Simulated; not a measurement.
**LaSb: the effect of functional**

Crystal: LaSb.

```
La Sb
1.0
     0.00000    3.28770    3.28770
     3.28770    0.00000    3.28770
     3.28770    3.28770    0.00000
La Sb
1 1
Direct
  0.00000 0.00000 0.00000
  0.50000 0.50000 0.50000
```

The cell isn't the ideal one: volume scaled by 1.04.

Alike in all runs:

* Program: an electronic-structure code
* Task: single point
* Potentials or basis: built-in PAW
* k mesh: 7 × 7 × 7
* Occupations: fermi-dirac, width 0.05 eV
* Spin: no spin polarisation

| functional | cutoff | pressure (GPa) |
| --- | --- | --- |
| LDA | 420 eV (not typed: the program's choice for these potentials) | ? |
| PBEsol | 420 eV (not typed: the program's choice for these potentials) | -2.9 |
| r2SCAN | 500 eV (not typed: the program's choice for these potentials) | -0.3 |

What does the run with functional LDA give?

Pressure -4.1 GPa.

Caveats: the PAW data sets come from PBE, with cores solved anew for the run's functional, which leaves a small shift of forces and pressure; the magnetic or orbital state may not be the lowest (some runs).

Wall time of the runs with 2 atoms in the input: PBEsol single point, 0.74 s; LDA single point, 0.89 s; r2SCAN single point, 1.9 s. They ran on 2 threads of Intel Xeon 6975P-C (Granite Rapids). This isn't a like-for-like benchmark. The hosts were shared, so the times are rough. The program was a development build.
